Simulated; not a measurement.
CrBrO:

```
CELL_PARAMETERS angstrom
3.23200 0.00000 0.00000
0.00000 3.86300 0.00000
0.00000 0.00000 8.36000
ATOMIC_POSITIONS crystal
Br 0.50000 0.00000 0.68000
Br 0.00000 0.50000 0.32000
Cr 0.00000 0.00000 0.89800
Cr 0.50000 0.50000 0.10200
O 0.50000 0.00000 0.03500
O 0.00000 0.50000 0.96500
```

Program: an electronic-structure code. Alike in all runs: task band structure; potentials or basis built-in PAW; spin collinear, ferromagnetic start; cell as given; k mesh 8 × 7 × 4; smearing fermi-dirac 0.05 eV.

Q: Order these runs on this cell by their pressure, lowest first.
A. level LDA; cutoff (eV) 420
B. level PBE; cutoff (eV) 420
C. level r2SCAN; cutoff (eV) 500
D. level PBEsol; cutoff (eV) 420

A: A (-2.8 GPa), D (1.0 GPa), C (3.9 GPa), B (5.6 GPa).

Caveats: only a ferromagnetic start was run, and an antiferromagnetic order may lie lower in energy; the PAW data sets come from PBE, with cores solved anew for the run's functional, which leaves a small shift of forces and pressure (some runs); this functional lacks dispersion, which binds the layers, so the pressure and a relaxed spacing across them are unreliable (some runs); the magnetic or orbital state may not be the lowest (some runs).

Wall times with 6 atoms in the input: PBEsol band structure, 1.7 min; PBE band structure, 1.7 min; LDA band structure, 2.1 min; r2SCAN band structure, 3.9 min. They ran on 2 threads of Intel Xeon at 2.5 GHz (Skylake/Cascade Lake). Each time covers all that its run computed. The hosts were shared, so the times are rough. The program was a development build.
